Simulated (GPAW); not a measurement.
MgSe:

```
Se Mg
1.0
     0.00000    2.96893    2.96893
     2.96893    0.00000    2.96893
     2.96893    2.96893    0.00000
Se Mg
1 1
Cartesian
  4.4534 4.4534 4.4534
  0.0000 0.0000 0.0000
```

The cell comes from a database or a generator and needn't be the stable form of this composition.

Base run:

- Program: GPAW 26.7.0
- Functional: r2SCAN
- Potentials or basis: GPAW PAW data sets (gpaw-data 1.2.1)
- Cutoff: 800 eV
- Basis: pw
- k mesh: 8 × 8 × 8
- Occupations: fermi-dirac, width 0.05 eV
- Spin: no spin polarisation

Its results: band gap on the k mesh 3.36 eV, direct.

Q: The run is repeated on the same cell with these changes: functional from r2SCAN to TB-mBJ; potentials or basis from GPAW PAW data sets (gpaw-data 1.2.1) to GPAW PAW data sets for LDA (gpaw-data 1.2.1). What comes out?

A: Band gap on the k mesh 4.03 eV, direct.

Caveats: a model potential gives levels but no total energy (some runs).

Wall times with 2 atoms in the input: TB-mBJ single point, 65 s; r2SCAN band structure, 3.5 min. They ran on one thread of Intel Xeon Platinum 8488C (Sapphire Rapids). Each time covers all that its run computed. The hosts were shared, so the times are rough.
